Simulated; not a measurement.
TaRu:

```xyz
2
Lattice="3.1870 0.0000 0.0000 0.0000 3.1870 0.0000 0.0000 0.0000 3.1870" Properties=species:S:1:pos:R:3 pbc="T T T"
Ta    1.5935    1.5935    1.5935
Ru    0.0000    0.0000    0.0000
```

Base run:

```yaml
Program: an electronic-structure code
Functional: PBEsol
Potentials_or_basis: all-electron LAPW, scalar-relativistic
Cutoff: 271 eV
Density_cutoff: 1083 eV
Basis_error_allowed: 0.001 eV/atom
k_mesh: 8 × 8 × 8
Occupations: fermi-dirac, width 0.05 eV
Spin: no spin polarisation
```

Its results: pressure -10.6 GPa.

The run is repeated on the same cell with these changes: functional from PBEsol to r2SCAN. What comes out?

Pressure -7.3 GPa.

Not every run made on this cell is shown here.

Of two timed runs behind this (inputs of 2 atoms), the shorter needed 20 s of wall time and the longer 29 s, on one thread of Arm Neoverse V1. The hosts were shared, so the times are rough. The program was a development build.
